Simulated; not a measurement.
## Relativity in YTe

```
CELL_PARAMETERS angstrom
0.00000 3.04750 3.04750
3.04750 0.00000 3.04750
3.04750 3.04750 0.00000
ATOMIC_POSITIONS crystal
Y 0.00000 0.00000 0.00000
Te 0.50000 0.50000 0.50000
```

Atom numbers follow the list: Y1, Te2.

The cell is COD entry 9008769, as deposited and not checked against the literature; nothing was relaxed.

Spin polarisation is left out, and whether a magnetic state lies lower isn't shown here.

One fixed cell is solved with PBE by full-potential LAPW under different relativistic treatments. Pressure is positive in compression.

Settings: a Γ-centred 12×12×12 k mesh, Fermi–Dirac smearing of 0.05 eV, basis error target 0.5 meV/atom, no spin polarisation.

```csv
setting,P (GPa)
scalar-relativistic,2.42
non-relativistic,3.34
with spin–orbit coupling,2.41
"scalar-relativistic, point nuclei",2.42
```

Time and hardware: 4 timed runs behind this (inputs of 2 atoms) took 9.7 to 93 s of wall time each, on one thread (processor not recorded). The program was a development build.
